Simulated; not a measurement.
A calculation with the unnamed code. Plane-wave DFT: an element X is put into a periodic supercell of the crystal below and the atoms relax. X is one of the candidates, and is told by the neutral defect's formation energy over the elements (uncorrected), its moments where the run had spin, and its relaxed neighbours, eight at most.

```
cell
1.0
     0.0000    2.1268    2.1268
     2.1268    0.0000    2.1268
     2.1268    2.1268    0.0000
Mg O
1 1
Direct
  0.0000 0.0000 0.0000
  0.5000 0.5000 0.5000
```

- host atoms in supercell: 32
- functional: PBE
- wave cutoff: 420 eV
- k mesh: 2, 2, 2
- k shift: 0.5, 0.5, 0.5 mesh steps
- gaussian smearing: 0.02 eV
- start displacement: 0 angstrom
- electrons started on: no chosen atoms
- candidate elements: Li, Ca, Mn, Se, Sr, Nb
- found formation energy: 7.295 eV
- found largest move from host sites: 0.194 angstrom

```json
{"supercell vector": "A", "supercell times a (host cell vectors)": "-1", "supercell times b (host cell vectors)": "3", "supercell times c (host cell vectors)": "-1"}
{"supercell vector": "B", "supercell times a (host cell vectors)": "3", "supercell times b (host cell vectors)": "-1", "supercell times c (host cell vectors)": "-1"}
{"supercell vector": "C", "supercell times a (host cell vectors)": "-1", "supercell times b (host cell vectors)": "-1", "supercell times c (host cell vectors)": "-1"}
```

```json
{"change element": "X", "change kind": "on O", "change place a (host cell vectors)": "-0.5", "change place b (host cell vectors)": "0.5", "change place c (host cell vectors)": "-0.5"}
```

| found neighbour element | found neighbour distance (angstrom) |
| --- | --- |
| Mg | 2.321 |
| Mg | 2.321 |
| Mg | 2.321 |
| Mg | 2.321 |
| Mg | 2.321 |
| Mg | 2.321 |

Question: Which element is X?

Answer: Se.

Caveats: the atoms kept the symmetry of the start, so a distorted state could lie lower; the supercell is small.

Run times: 4 timed runs behind this (inputs of 2 to 32 atoms) needed 0.51 to 6.5 s of wall time each, on 8 threads of Arm Neoverse V2. Of these: PBE cell relaxation (2 atoms), 1.4 s; PBE single point (32 atoms), 1.6 s; PBE relaxation (32 atoms), 6.5 s. Launch command: `dft run input.yaml --threads 8 --pin off --max-ram 16384MiB --backend cpu --events-out ev --progress --plain --runs-dir out`. Each time covers all that its run computed. The machines were shared with other jobs. The program was a development build.
